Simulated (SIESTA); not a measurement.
## Ti3Sn under changes of volume

One of the cells (18.317 Å³/atom); the others are scaled copies at fixed shape and fractional positions:

```xyz
4
Lattice="4.1845 0.0000 0.0000 0.0000 4.1845 0.0000 0.0000 0.0000 4.1845" Properties=species:S:1:pos:R:3 pbc="T T T"
Sn    0.0000    0.0000    0.0000
Ti    0.0000    2.0922    2.0922
Ti    2.0922    0.0000    2.0922
Ti    2.0922    2.0922    0.0000
```

Measurements of this composition are mostly on another form, of space group No. 194.

| Quantity | Value |
| --- | --- |
| Program | SIESTA 5.4.2 |
| Functional | PBEsol |
| Potentials or basis | PseudoDojo 0.4 standard (PBEsol files) |
| Basis | DZP (energy shift 0.003 Ry; two zetas on semicore shells) |
| Grid cutoff | 800 Ry |
| Energy shift | 0.003 Ry |
| k mesh | 7 × 7 × 7 |
| Occupations | fermi-dirac, width 0.05 eV |
| Spin | no spin polarisation |

| volume (Å³/atom) | energy over the lowest point (meV/atom) | pressure (GPa) |
| --- | --- | --- |
| 16.881 | ? | ? |
| 17.240 | 1.38 | 1.9 |
| 17.599 | 0.00 | -0.7 |
| 18.317 | 13.51 | -5.2 |
| 18.676 | 27.44 | -7.1 |
| 19.035 | 45.37 | -8.9 |

Question: What does the run at 16.881 Å³/atom give?

Answer: Energy over the lowest point 8.84 meV/atom; pressure 4.8 GPa.

Worked out: A Birch-Murnaghan fit of order 3 (a polynomial in V^(-2/3)) to the other rows has its minimum at 17.50 Å³/atom with B0 = V·E''(V) = 126 GPa and B' = 4.2. It gives 9.06 meV/atom at 16.881 Å³/atom, against the run's 8.84, and -dE/dV = 4.9 GPa, against 4.8.

Energies are extrapolated to zero smearing.

Caveats: the basis of atomic orbitals isn't converged, which shifts pressures, moduli and gaps.

Cost: 6 timed runs behind this (PBEsol single point; inputs of 4 atoms) took 2.3 to 2.8 min of wall time each (median 2.5 min), on one thread of Arm Neoverse V2. Launch command of the longest: `siesta Ti3Sn.fdf > Ti3Sn.out 2>&1`. The hosts were shared with other jobs, which can slow a run.
